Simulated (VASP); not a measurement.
The system is CuF2.

```
Cu F
1.0
     3.29142    0.00000    0.00000
     0.00000    4.52332    0.00000
    -2.69049    0.00000    4.57354
Cu F
2 4
Direct
  0.50000 0.50000 0.50000
  0.50000 0.00000 0.00000
  0.76243 0.20079 0.79311
  0.23757 0.70079 0.70689
  0.76243 0.29921 0.29311
  0.23757 0.79921 0.20689
```

The cell is a database's computed one.

| Item | Value |
| --- | --- |
| Program | VASP 6.6.1 |
| Task | relaxation of cell and atoms |
| Functional | PBEsol |
| Potentials or basis | VASP PAW PBE potentials, release 64 (Cu, F) |
| Cutoff | 600 eV |
| k mesh | 12 × 8 × 8 |
| Occupations | gaussian, width 0.1 eV |
| Spin | no spin polarisation |

At the start: pressure -0.3 GPa; volume 11.35 Å³/atom.

Problem. Where does the relaxation end?

Solution. Over 22 steps the energy falls by 4.4 meV/atom and the volume is 11.22 Å³/atom (-1.2 %); space group P2_1/c (No. 14, to 0.05 Å).

Step by step:
| step | energy change (eV) | largest force (eV/Å) | pressure (GPa) | volume (Å³) |
| --- | --- | --- | --- | --- |
| 1 | 0.0000 | 0.0891 | -0.25 | 68.09 |
| 2 | -0.0065 | 0.0625 | 0.02 | 67.91 |
| 3 | -0.0162 | 0.0759 | 0.94 | 67.37 |
| 4 | -0.0206 | 0.0576 | -0.04 | 67.83 |
| 5 | -0.0212 | 0.0492 | -0.55 | 68.08 |
| 6 | -0.0230 | 0.0292 | -0.42 | 67.93 |
| 7 | -0.0245 | 0.0274 | -0.17 | 67.69 |
| 8 | -0.0246 | 0.0340 | -0.09 | 67.63 |
| 9 | -0.0253 | 0.0276 | 0.10 | 67.51 |
| 10 | -0.0256 | 0.0253 | 0.24 | 67.43 |
| 11 | -0.0255 | 0.0300 | 0.52 | 67.26 |
| 12 | -0.0257 | 0.0263 | 0.28 | 67.37 |
| 13 | -0.0261 | 0.0156 | -0.06 | 67.53 |
| 14 | -0.0261 | 0.0148 | -0.07 | 67.54 |
| 15 | -0.0261 | 0.0129 | -0.14 | 67.58 |
| 16 | -0.0261 | 0.0142 | -0.13 | 67.56 |
| 17 | -0.0263 | 0.0100 | -0.07 | 67.51 |
| 18 | -0.0264 | 0.0074 | 0.01 | 67.42 |
| 19 | -0.0264 | 0.0064 | -0.04 | 67.41 |
| 20 | -0.0266 | 0.0037 | -0.11 | 67.40 |
| 21 | -0.0266 | 0.0047 | -0.04 | 67.33 |
| 22 | -0.0266 | 0.0049 | -0.02 | 67.30 |

Final structure:
```
Cu F
1.0
     3.15892    0.00000   -0.08822
     0.00000    4.63132    0.00000
    -2.70678    0.00000    4.67593
Cu F
2 4
Cartesian
  0.2261 2.3157 2.2939
  1.5795 0.0000 -0.0441
  0.2552 0.9475 3.6414
  -1.1564 3.2632 3.2842
  1.6086 1.3682 1.3035
  0.1970 3.6838 0.9463
```

Caveat: the PAW data sets were made with another functional, which shifts forces and pressure a little; the run has no spin polarisation.

The PBEsol cell relaxation behind this (6 atoms in its input) took 94 min (wall time) on one MPI rank of Intel Xeon Platinum 8488C (Sapphire Rapids). The command was `mpirun -np 1 vasp_std > vasp.out`. The host was shared, so the time is rough.
